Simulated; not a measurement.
A run of the program is set up as follows.

Contents of input.yaml:

```yaml
crystal:
  lattice:
    - [4.5604509202, 0.0, 0.0]
    - [-2.2802254601, 3.9494663496, 0.0]
    - [0.0, 0.0, 7.75628771]
  atoms:
    - { symbol: Ba, position: [0.0, 0.0, 0.0] }
    - { symbol: Cd, position: [0.3333333333, 0.6666666667, 0.62899644] }
    - { symbol: Cd, position: [0.6666666667, 0.3333333333, 0.37100356] }
    - { symbol: As, position: [0.3333333333, 0.6666666667, 0.26483776] }
    - { symbol: As, position: [0.6666666667, 0.3333333333, 0.73516224] }
hamiltonian:
  xc: pbesol
  pseudopotentials: { kind: paw_fr }
magnetization:
  noncollinear: true
  spin_orbit: true
kpoints:
  mp_grid: { grid: [7, 7, 4] }
  band_path:
    path:
      - [[0.0, 0.0, 0.0], [0.5, 0.0, 0.0], [0.3333333333, 0.3333333333, 0.0], [0.0, 0.0, 0.0], [0.0, 0.0, 0.5], [0.5, 0.0, 0.5], [0.3333333333, 0.3333333333, 0.5], [0.0, 0.0, 0.5]]
      - [[0.5, 0.0, 0.5], [0.5, 0.0, 0.0]]
      - [[0.3333333333, 0.3333333333, 0.0], [0.3333333333, 0.3333333333, 0.5]]
    npoints: 14
scf:
  occupations: { method: fermi_dirac, width: 0.05 }
  n_extra_bands: 12
output:
  forces: true
  stress: true
  eigenvalues: true
  fatbands: false
  write_density: true
  write_potential: true
  elf: true
  volumetric_format: npy
```

Potentials or basis: built-in PAW.

Run with:

```console
$ dft run input.yaml --threads 2 --pin off --max-ram 5632MiB --backend cpu --events-out ev --progress --plain --runs-dir out
```

**Question.** What does it give for the band gap along the path?

**Answer.** 0.04 eV, direct.

**Question.** Estimate the pressure.

**Answer.** -2.2 GPa.

Stress tensor (GPa, compression positive):
```
-2.19  0.00  0.00
 0.00 -2.19  0.00
 0.00  0.00 -2.29
```

Caveat: the PAW data sets come from PBE, with cores solved anew for the run's functional, which leaves a small shift of forces and pressure. As with any semilocal functional, this PBEsol gap is likely too small.

Timing: the PBEsol band structure with spin-orbit coupling behind this (5 atoms in its input) took 57 s of wall time on 2 threads of AMD EPYC 9R45 (Zen 5), with a peak memory of 2.1 GiB. The host was shared with other jobs. The program was a development build.
